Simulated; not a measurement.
**Si3N4: the band gap up the ladder of functionals**

The task here is to estimate one member of a computed series from the others.

Program: an electronic-structure code. PAW datasets, plane waves. The values are computed, spin-unpolarised, and not measurements.

**Starting point**

The cell was relaxed beforehand with r2SCAN.

Space group P31c (No. 159), trigonal; conventional cell a = 7.752 Å, c = 5.619 Å, 10.45 Å³ an atom. Around Si lie 4 N at 1.73–1.75 Å; around Si lie 4 N at 1.72–1.74 Å; around N lie 3 Si at 1.74–1.75 Å; around N lie 3 Si at 1.73 Å; around N lie 3 Si at 1.72–1.74 Å.

The structure in full:

```
Si N
1.0
     7.75233    0.00000    0.00000
    -3.87616    6.71371    0.00000
     0.00000    0.00000    5.61931
Si N
12 16
Direct
  0.08204 0.56957 0.19631
  0.48753 0.91796 0.19631
  0.91372 0.16716 0.98848
  0.56957 0.08204 0.69631
  0.08628 0.25344 0.48848
  0.16716 0.91372 0.48848
  0.43043 0.51247 0.19631
  0.74656 0.83284 0.48848
  0.91796 0.48753 0.69631
  0.51247 0.43043 0.69631
  0.83284 0.74656 0.98848
  0.25344 0.08628 0.98848
  0.34467 0.39021 0.46903
  0.04555 0.65533 0.46903
  0.39021 0.34467 0.96903
  0.60979 0.95445 0.46903
  0.00000 0.00000 0.98915
  0.99659 0.31481 0.73492
  0.00000 0.00000 0.48915
  0.66667 0.33333 0.64074
  0.68178 0.68519 0.23492
  0.65533 0.04555 0.96903
  0.95445 0.60979 0.96903
  0.33333 0.66667 0.14074
  0.00341 0.31822 0.23492
  0.31822 0.00341 0.73492
  0.68519 0.68178 0.73492
  0.31481 0.99659 0.23492
```

Set-up of the first run:

input.yaml reads:

```yaml
crystal:
  lattice:
    - [7.7523295384, 0.0, 0.0]
    - [-3.8761647692, 6.7137143188, 0.0]
    - [0.0, 0.0, 5.6193093832]
  atoms:
    - { symbol: Si, position: [0.0820409081, 0.5695713112, 0.1963076213] }
    - { symbol: Si, position: [0.4875304031, 0.9179590919, 0.1963076213] }
    - { symbol: Si, position: [0.9137212673, 0.1671593706, 0.988482089] }
    - { symbol: Si, position: [0.5695713112, 0.0820409081, 0.6963076213] }
    - { symbol: Si, position: [0.0862787327, 0.2534381033, 0.488482089] }
    - { symbol: Si, position: [0.1671593706, 0.9137212673, 0.488482089] }
    - { symbol: Si, position: [0.4304286888, 0.5124695969, 0.1963076213] }
    - { symbol: Si, position: [0.7465618967, 0.8328406294, 0.488482089] }
    - { symbol: Si, position: [0.9179590919, 0.4875304031, 0.6963076213] }
    - { symbol: Si, position: [0.5124695969, 0.4304286888, 0.6963076213] }
    - { symbol: Si, position: [0.8328406294, 0.7465618967, 0.988482089] }
    - { symbol: Si, position: [0.2534381033, 0.0862787327, 0.988482089] }
    - { symbol: "N", position: [0.3446659961, 0.3902117556, 0.4690321716] }
    - { symbol: "N", position: [0.0455457595, 0.6553340039, 0.4690321716] }
    - { symbol: "N", position: [0.3902117556, 0.3446659961, 0.9690321716] }
    - { symbol: "N", position: [0.6097882444, 0.9544542405, 0.4690321716] }
    - { symbol: "N", position: [0.0, 0.0, 0.9891472496] }
    - { symbol: "N", position: [0.9965865239, 0.3148100526, 0.7349236956] }
    - { symbol: "N", position: [0.0, 0.0, 0.4891472496] }
    - { symbol: "N", position: [0.6666666667, 0.3333333333, 0.6407436978] }
    - { symbol: "N", position: [0.6817764713, 0.6851899474, 0.2349236956] }
    - { symbol: "N", position: [0.6553340039, 0.0455457595, 0.9690321716] }
    - { symbol: "N", position: [0.9544542405, 0.6097882444, 0.9690321716] }
    - { symbol: "N", position: [0.3333333333, 0.6666666667, 0.1407436978] }
    - { symbol: "N", position: [0.0034134761, 0.3182235287, 0.2349236956] }
    - { symbol: "N", position: [0.3182235287, 0.0034134761, 0.7349236956] }
    - { symbol: "N", position: [0.6851899474, 0.6817764713, 0.7349236956] }
    - { symbol: "N", position: [0.3148100526, 0.9965865239, 0.2349236956] }
kpoints:
  mp_grid: { grid: [6, 6, 4] }
  band_path:
    path:
      - [[0.0, 0.0, 0.0], [0.5, -1.169697392732e-17, -1.378363317261e-18], [0.3333333333333, 0.3333333333333, -1.127748621412e-18], [0.0, 0.0, 0.0], [-3.801054302883e-35, 6.380705902879e-35, 0.5], [0.5, -1.133923162727e-17, 0.5], [0.3333333333333, 0.3333333333333, 0.5], [-3.801054302883e-35, 6.380705902879e-35, 0.5]]
      - [[0.5, -1.133923162727e-17, 0.5], [0.5, -1.169697392732e-17, -1.378363317261e-18]]
      - [[0.3333333333333, 0.3333333333333, 0.5], [0.3333333333333, 0.3333333333333, -1.127748621412e-18], [0.3333333333333, 0.3333333333333, -0.5]]
    npoints: 10
hamiltonian:
  xc: pbe
scf:
  occupations: { method: fermi_dirac, width: 0.02 }
  n_extra_bands: 11
output:
  forces: true
  stress: true
  eigenvalues: true
```

Steps of the session up to this table: PBE band path; r2SCAN at the same geometry; HSE06 at the same geometry; Single point with PBE0.

One table of the session follows, with a row left open; its other results are not shown here.

```
 level  gap (eV)
   PBE      4.73
r2SCAN      5.34
 HSE06      6.14
  PBE0         ?
```

Q: Estimate the row for PBE0 from the others.

The run gave: gap (eV): 6.90. In the column «gap (eV)» it is the highest.

Meshes: PBE 6×6×4, r2SCAN 6×6×4, HSE06 3×3×4, PBE0 3×3×4

PBE reaches 77 % of the HSE06 value, and r2SCAN 87 %. PBE0 lies 0.76 eV above HSE06, which differs from it by screening the long-range exchange.

To keep in mind: Warnings in the runs' records: stress scf threshold loose, stress exchange threshold loose.

Wall time of the runs with 28 atoms in the input: PBE band structure, 6.2 s; r2SCAN single point, 8.1 s; HSE06 single point, 81 s; PBE0 single point, 95 s. They ran on one NVIDIA H100 GPU, with 4 threads of AMD EPYC 7R13 (Zen 3). This isn't a like-for-like benchmark. The hosts were shared, so the times are rough. The program was a development build.
